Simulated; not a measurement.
# How much do the gradients of Ca₅Si₂N₆ depend on the method?

Cell: a Materials Project structure (computed, not necessarily an observed phase), taken as it stands.

```
CELL_PARAMETERS angstrom
4.90487 -3.02007 0.00000
4.90487 3.02007 0.00000
-2.26635 0.00000 12.52284
ATOMIC_POSITIONS crystal
Ca 0.67509 0.19544 0.50099
Ca 0.38115 0.61885 0.75000
Ca 0.93224 0.76098 0.28371
Ca 0.61885 0.38115 0.25000
Ca 0.80456 0.32491 0.99901
Ca 0.19544 0.67509 0.00099
Ca 0.76098 0.93224 0.78371
Ca 0.32491 0.80456 0.49901
Ca 0.06776 0.23902 0.71629
Ca 0.23902 0.06776 0.21629
Si 0.90708 0.64643 0.57589
Si 0.64643 0.90708 0.07589
Si 0.35357 0.09292 0.92411
Si 0.09292 0.35357 0.42411
N 0.39070 0.30676 0.85249
N 0.89750 0.98504 0.12736
N 0.34492 0.20660 0.06224
N 0.98504 0.89750 0.62736
N 0.60930 0.69324 0.14751
N 0.65508 0.79340 0.93776
N 0.01496 0.10250 0.37264
N 0.30676 0.39070 0.35249
N 0.79340 0.65508 0.43776
N 0.10250 0.01496 0.87264
N 0.20660 0.34492 0.56224
N 0.69324 0.60930 0.64751
```

Atom numbers follow the list; atoms alike are taken as one site, whose name carries the number of the first.

First run. Computed with an electronic-structure code: DFT, PBE, plane waves and PAW, scalar-relativistic, 420 eV cutoff, Γ-centred 6×6×3 k-points, Fermi–Dirac smearing 0.02 eV.

| site | atom | V_zz (10²¹ V/m²) | η |
| --- | --- | --- | --- |
| Ca1 | 1 | 4.62 | 0.57 |
| Ca2 | 2 | -4.84 | 0.74 |
| Ca3 | 3 | 5.36 | 0.34 |
| Si | 11 | 3.00 | 0.76 |
| N15 | 15 | -0.57 | 0.89 |
| N16 | 16 | -0.99 | 0.61 |
| N17 | 17 | -1.79 | 0.78 |

Second run. The same atoms and settings, except that the functional is r2SCAN and the cutoff is 500 eV.

Task: Given the first result, estimate the second.

Result: 

```tsv
site	atom	V_zz	η	change of V_zz
Ca1	1	4.75	0.57	+0.13
Ca2	2	-4.98	0.74	-0.14
Ca3	3	5.52	0.35	+0.16
Si	11	3.04	0.76	+0.04
N15	15	-0.60	0.84	-0.03
N16	16	-1.08	0.57	-0.09
N17	17	-1.92	0.70	-0.13
```

The largest change of V_zz is on Ca3, from 5.36 to 5.52. In per cent, |V_zz| changes by +3 on Ca, +1 on Si, +6 to +9 on N (all sites that start above 0.5).

For the first run: The largest force is 0.4 eV/Å, so the atoms aren't at the calculated equilibrium and relaxing them would move these values.

Time and hardware: of two timed runs behind this (inputs of 26 atoms), the shorter took 2.5 min of wall time and the longer 4.2 min, on one thread of Intel Xeon Platinum 8259CL (Skylake/Cascade Lake). Launch command: `dft run input.yaml --threads 1 --pin off --max-ram 2560MiB --backend cpu --events-out ev --progress --plain --runs-dir out`. The hosts were shared, so the times are rough. The program was a development build.
